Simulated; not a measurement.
GeSe:

```
Se Ge
1.0
     0.00000    2.80845    2.80845
     2.80845    0.00000    2.80845
     2.80845    2.80845    0.00000
Se Ge
1 1
Cartesian
  2.8085 2.8085 2.8085
  0.0000 0.0000 0.0000
```

Measurements of this composition are mostly on another form, of space group No. 62.

| Item | Value |
| --- | --- |
| Program | unnamed code |
| Task | relaxation of cell and atoms |
| Functional | PBEsol |
| Dispersion | D4 |
| Potentials or basis | built-in PAW |
| Cutoff | 420 eV (not typed: the program's choice for these potentials) |
| k mesh | 8 × 8 × 8 |
| Occupations | fermi-dirac, width 0.05 eV |
| Spin | no spin polarisation |

At the start: volume 22.15 Å³/atom.

**Question.** Where does the relaxation end?

**Answer.** It ends after 5 steps and the volume is 21.00 Å³/atom (-5.2 %); space group Fm-3m (No. 225, to 0.05 Å).

Step by step:
| step | energy change (eV) | largest force (eV/Å) | volume (Å³) |
| --- | --- | --- | --- |
| 1 | 0.0000 | 0.0000 | 44.30 |
| 2 | -0.0181 | 0.0000 | 40.92 |
| 3 | -0.0242 | 0.0000 | 42.18 |
| 4 | -0.0244 | 0.0000 | 42.00 |
| 5 | -0.0241 | 0.0000 | 42.00 |

Final structure:
```cif
data_structure
_symmetry_space_group_name_H-M 'P 1'
_symmetry_Int_Tables_number 1
_cell_length_a 3.9018
_cell_length_b 3.9018
_cell_length_c 3.9018
_cell_angle_alpha 60.000
_cell_angle_beta 60.000
_cell_angle_gamma 60.000
_cell_volume 42.00
loop_
_atom_site_label
_atom_site_type_symbol
_atom_site_fract_x
_atom_site_fract_y
_atom_site_fract_z
_atom_site_occupancy
Se1 Se 0.50000 0.50000 0.50000 1
Ge1 Ge 0.00000 0.00000 0.00000 1
```

Caveat: the plane-wave basis is chosen anew once the cell has moved, so the energies of steps on either side of that aren't comparable; the PAW data sets come from PBE, with cores solved anew for the run's functional, which leaves a small shift of forces and pressure.

The PBEsol+D4 cell relaxation behind this (2 atoms in its input) took 5.2 s on 2 threads of Arm Neoverse V2, with a peak memory of 0.34 GiB. Command: `dft run input.yaml --threads 2 --pin off --max-ram 5632MiB --backend cpu --events-out ev --progress --plain --runs-dir out`. The host was shared with other jobs. The program was a development build.
